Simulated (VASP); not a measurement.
Crystal: KH3O2.

```
CELL_PARAMETERS angstrom
5.78099 0.00000 0.00000
0.00000 5.69184 0.00000
-2.66583 0.00000 7.41039
ATOMIC_POSITIONS crystal
K 0.69960 0.75509 0.42339
K 0.30040 0.25509 0.07661
K 0.30040 0.24491 0.57661
K 0.69960 0.74491 0.92339
H 0.98655 0.97546 0.24677
H 0.01345 0.47546 0.25323
H 0.01345 0.02454 0.75323
H 0.98655 0.52454 0.74677
H 0.22925 0.71063 0.15392
H 0.77075 0.21063 0.34608
H 0.77075 0.28937 0.84608
H 0.22925 0.78937 0.65392
H 0.22904 0.70309 0.45853
H 0.22904 0.79691 0.95853
H 0.77096 0.29691 0.54147
H 0.77096 0.20309 0.04147
O 0.65688 0.24386 0.91483
O 0.94450 0.14157 0.23740
O 0.94450 0.35843 0.73740
O 0.05550 0.85843 0.76260
O 0.34312 0.75614 0.08517
O 0.65688 0.25614 0.41483
O 0.34312 0.74386 0.58517
O 0.05550 0.64157 0.26260
```

The cell comes from a database or a generator and needn't be the stable form of this composition.

Base run:

- Program: VASP 6.6.1
- Functional: r2SCAN
- Potentials or basis: VASP PAW PBE potentials, release 64 (K_sv, H, O)
- Cutoff: 520 eV
- k mesh: 4 × 4 × 3
- Occupations: fermi-dirac, width 0.02 eV
- Spin: no spin polarisation

Its results: band gap on the k mesh 5.22 eV, indirect (least direct gap 5.25 eV); pressure 0.0 GPa; largest force 0.027 eV/Å.

Q: The run is repeated on the same cell with these changes: functional from r2SCAN to PBE. What comes out?

A: Band gap on the k mesh 4.66 eV, indirect (least direct gap 4.69 eV); pressure 2.9 GPa; largest force 0.457 eV/Å.

r2SCAN gives the wider gap, since meta-GGAs in the generalised Kohn-Sham scheme recover part of the derivative discontinuity.

Caveats: an odd mesh through Γ misses points on the zone boundary, where band edges often lie; the PAW data sets were made with another functional, which shifts forces and pressure a little (some runs).

Run times: of two timed runs behind this (inputs of 24 atoms), the shorter took 9 min of wall time and the longer 19 min, on one MPI rank of Intel Xeon Platinum 8488C (Sapphire Rapids). Launch command: `mpirun -np 1 vasp_std > vasp.out`. The hosts were shared, so the times are rough.
